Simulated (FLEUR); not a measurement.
# Ti3In (Pm-3m) in FLEUR: further runs, part 2 of 2

FLEUR MaX-R8.1 (later development tree). The steps go on from the part before.

### 3 Equation of state, r2SCAN, 16.87 Å³/atom (volume scaled by 0.94)

Changes to inp.xml since step 2:

```diff
@@ -27,3 +27,3 @@
       <xi:include xmlns:xi="http://www.w3.org/2001/XInclude" href="sym.xml"> </xi:include>
-      <bulkLattice scale="1.0">
+      <bulkLattice scale="0.9795861087">
          <bravaisMatrix>
@@ -37,3 +37,3 @@
       <species name="Indium (In)" element="In" atomicNumber="49">
-         <mtSphere radius="2.65" gridPoints="877" logIncrement="0.015"/>
+         <mtSphere radius="2.57" gridPoints="877" logIncrement="0.015"/>
          <atomicCutoffs lmax="10" lnonsphr="10"/>
@@ -53,3 +53,3 @@
       <species name="Titanium (Ti)" element="Ti" atomicNumber="22">
-         <mtSphere radius="2.5" gridPoints="827" logIncrement="0.015"/>
+         <mtSphere radius="2.42" gridPoints="827" logIncrement="0.015"/>
          <atomicCutoffs lmax="10" lnonsphr="10"/>
```

Potentials or basis: all-electron, FLAPW.

Run with:

```
$ inpgen -f crystal.txt -profile fastHighL
$ # inp.xml edited to the form shown
$ fleur_MPI
```

What it wrote:

```text
Welcome to FLEUR        (www.flapw.de)
      MaX-Release 8.1          (www.max-centre.eu)
 func_ids         498         497         498         497
 MetaGGA potential functional detected - V_tau will be computed
 Auxiliary Potential for radial basis: exchange=         117  correlation=         130
The functional 'Re-regularized SCAN exchange by Furness et al' is an exchange functional, it belongs to the 'MGGA' family and is defined in the reference(s):
[1] J. W. Furness, A. D. Kaplan, J. Ning, J. P. Perdew, and J. Sun.,  J. Phys. Chem. Lett. 11, 8208-8215 (2020)
[2] J. W. Furness, A. D. Kaplan, J. Ning, J. P. Perdew, and J. Sun.,  J. Phys. Chem. Lett. 11, 9248-9248 (2020)
The functional 'Re-regularized SCAN correlation by Furness et al' is a correlation functional, it belongs to the 'MGGA' family and is defined in the reference(s):
[1] J. W. Furness, A. D. Kaplan, J. Ning, J. P. Perdew, and J. Sun.,  J. Phys. Chem. Lett. 11, 8208-8215 (2020)
[2] J. W. Furness, A. D. Kaplan, J. Ning, J. P. Perdew, and J. Sun.,  J. Phys. Chem. Lett. 11, 9248-9248 (2020)
 Using same functional for VXC and EXC
[... 39 lines left out ...]
 Using same functional for VXC and EXC
 Iteration:     3   Distance:      19.65167575 me/bohr^3
The functional 'Hammer, Hansen, and Norskov' is an exchange functional, it belongs to the 'GGA' family and is defined in the reference(s):
[1] B. Hammer, L. B. Hansen, and J. K. Nørskov.,  Phys. Rev. B 59, 7413 (1999)
[... 68 lines left out ...]
The functional 'Hammer, Hansen, and Norskov' is an exchange functional, it belongs to the 'GGA' family and is defined in the reference(s):
[1] B. Hammer, L. B. Hansen, and J. K. Nørskov.,  Phys. Rev. B 59, 7413 (1999)
The functional 'Perdew, Burke & Ernzerhof' is a correlation functional, it belongs to the 'GGA' family and is defined in the reference(s):
[1] J. P. Perdew, K. Burke, and M. Ernzerhof.,  Phys. Rev. Lett. 77, 3865 (1996)
[2] J. P. Perdew, K. Burke, and M. Ernzerhof.,  Phys. Rev. Lett. 78, 1396 (1997)
 Using same functional for VXC and EXC
 Iteration:    14   Distance:       0.00033511 me/bohr^3
The functional 'Hammer, Hansen, and Norskov' is an exchange functional, it belongs to the 'GGA' family and is defined in the reference(s):
[1] B. Hammer, L. B. Hansen, and J. K. Nørskov.,  Phys. Rev. B 59, 7413 (1999)
The functional 'Perdew, Burke & Ernzerhof' is a correlation functional, it belongs to the 'GGA' family and is defined in the reference(s):
[1] J. P. Perdew, K. Burke, and M. Ernzerhof.,  Phys. Rev. Lett. 77, 3865 (1996)
[2] J. P. Perdew, K. Burke, and M. Ernzerhof.,  Phys. Rev. Lett. 78, 1396 (1997)
 Using same functional for VXC and EXC
 Iteration:    15   Distance:       0.00006893 me/bohr^3

 ********************************************************************
 Run finished successfully
 Stop message:
   all done
 ********************************************************************
```

out.xml (last iteration):

```text
<iteration numberForCurrentRun="   15" overallNumber="   15">
         <energyParameters units="Htr">
            <atomicEP atomType="1" spin="1" branch="5s" branchLowest="-3.84" branchHighest="1.11" value="0.1479465540"/>
            <atomicEP atomType="1" spin="1" branch="5p" branchLowest="-2.31" branchHighest="1.75" value="0.3189274632"/>
            <atomicEP atomType="1" spin="1" branch="4d" branchLowest="-15.33" branchHighest="-0.07" value="-0.1212963855"/>
[... 136 lines left out ...]
            </atomTypeDependentContributions>
            <tkbTimesEntropy value="0.0011263915"/>
            <freeEnergy value="-8445.2629252134"/>
            <extrapolationTo0K value="-8445.2623620176"/>
         </totalEnergy>
         <densityConvergence units="me/bohr^3">
            <chargeDensity spin="1" distance="0.0000689321"/>
         </densityConvergence>
      </iteration>
```

Wall time 3.2 min (1 thread of Intel Xeon at 2.50GHz (Skylake/Cascade Lake), shared host); peak memory 0.1 GiB.

What came out:

```
Free energy                                           : -229807.3114 eV
Band gap on the k mesh                                : none (metal or under the smearing width)
Valence electrons inside the program's atomic spheres : In 19.70; Ti 10.43 (radii In 2.57, Ti 2.42 bohr)
```

Caveat: the meta-GGA is that of a development version, with a GGA for the radial functions and cores and without core tails.

### 4 Equation of state, r2SCAN, 17.23 Å³/atom (volume scaled by 0.96)

Changes to inp.xml since step 3:

```diff
@@ -27,3 +27,3 @@
       <xi:include xmlns:xi="http://www.w3.org/2001/XInclude" href="sym.xml"> </xi:include>
-      <bulkLattice scale="0.9795861087">
+      <bulkLattice scale="0.9864848297">
          <bravaisMatrix>
```

Run with:

```
$ inpgen -f crystal.txt -profile fastHighL
$ # inp.xml edited to the form shown
$ fleur_MPI
```

Wall time 3 min (1 thread of Intel Xeon at 2.50GHz (Skylake/Cascade Lake), shared host); peak memory 0.1 GiB.

It converged, with:

- Free energy: -229807.3676 eV
- Band gap on the k mesh: none (metal or under the smearing width)
- Valence electrons inside the program's atomic spheres: In 19.67; Ti 10.40 (radii In 2.57, Ti 2.42 bohr)

Caveat: the meta-GGA is that of a development version, with a GGA for the radial functions and cores and without core tails.

### 5 Equation of state, r2SCAN, 17.95 Å³/atom

Changes to inp.xml since step 4:

```diff
@@ -27,3 +27,3 @@
       <xi:include xmlns:xi="http://www.w3.org/2001/XInclude" href="sym.xml"> </xi:include>
-      <bulkLattice scale="0.9864848297">
+      <bulkLattice scale="1.0000000000">
          <bravaisMatrix>
```

Run with:

```
$ inpgen -f crystal.txt -profile fastHighL
$ # inp.xml edited to the form shown
$ fleur_MPI
```

Wall time 3.2 min (1 thread of Intel Xeon at 2.50GHz (Skylake/Cascade Lake), shared host); peak memory 0.1 GiB.

It converged, with:

```
Free energy                                           : -229807.4085 eV
Band gap on the k mesh                                : none (metal or under the smearing width)
Valence electrons inside the program's atomic spheres : In 19.61; Ti 10.34 (radii In 2.57, Ti 2.42 bohr)
```

Caveat: the meta-GGA is that of a development version, with a GGA for the radial functions and cores and without core tails.

### 6 Equation of state, r2SCAN, 18.67 Å³/atom (volume scaled by 1.04)

Changes to inp.xml since step 5:

```diff
@@ -27,3 +27,3 @@
       <xi:include xmlns:xi="http://www.w3.org/2001/XInclude" href="sym.xml"> </xi:include>
-      <bulkLattice scale="1.0000000000">
+      <bulkLattice scale="1.0131594038">
          <bravaisMatrix>
```

Potentials or basis: all-electron, FLAPW.

Run with:

```
$ inpgen -f crystal.txt -profile fastHighL
$ # inp.xml edited to the form shown
$ fleur_MPI
```

Wall time 3.8 min (1 thread of Intel Xeon at 2.50GHz (Skylake/Cascade Lake), shared host); peak memory 0.1 GiB.

The run converged. Its results:

```yaml
Free_energy: -229807.3680 eV
Band_gap_on_the_k_mesh: none (metal or under the smearing width)
Valence_electrons_inside_the_program's_atomic_spheres: In 19.56; Ti 10.29 (radii In 2.57, Ti 2.42 bohr)
```

Caveat: the meta-GGA is that of a development version, with a GGA for the radial functions and cores and without core tails.

### 7 Equation of state, r2SCAN, 19.03 Å³/atom (volume scaled by 1.06)

Changes to inp.xml since step 6:

```diff
@@ -27,3 +27,3 @@
       <xi:include xmlns:xi="http://www.w3.org/2001/XInclude" href="sym.xml"> </xi:include>
-      <bulkLattice scale="1.0131594038">
+      <bulkLattice scale="1.0196128224">
          <bravaisMatrix>
```

Run with:

```
$ inpgen -f crystal.txt -profile fastHighL
$ # inp.xml edited to the form shown
$ fleur_MPI
```

It took 3.8 min on 1 thread of Intel Xeon at 2.50GHz (Skylake/Cascade Lake), shared host; peak memory 0.1 GiB.

The run converged. Its results:

| Item | Value |
| --- | --- |
| Free energy | -229807.3224 eV |
| Band gap on the k mesh | none (metal or under the smearing width) |
| Valence electrons inside the program's atomic spheres | In 19.54; Ti 10.27 (radii In 2.57, Ti 2.42 bohr) |

Caveat: the meta-GGA is that of a development version, with a GGA for the radial functions and cores and without core tails.

### 8 Equation of state, r2SCAN

This step only gathers the single runs of the series.

Results:

| Item | Value |
| --- | --- |
| Equilibrium volume | 17.93 Å³/atom |
| Bulk modulus | 113 GPa |

Energy against volume, from the lowest point:
```csv
volume (Å³/atom),energy (meV/atom)
16.872,24.28
17.231,10.25
17.949,0.00
18.667,10.13
19.026,21.54
```

Caveat: the meta-GGA is that of a development version, with a GGA for the radial functions and cores and without core tails.
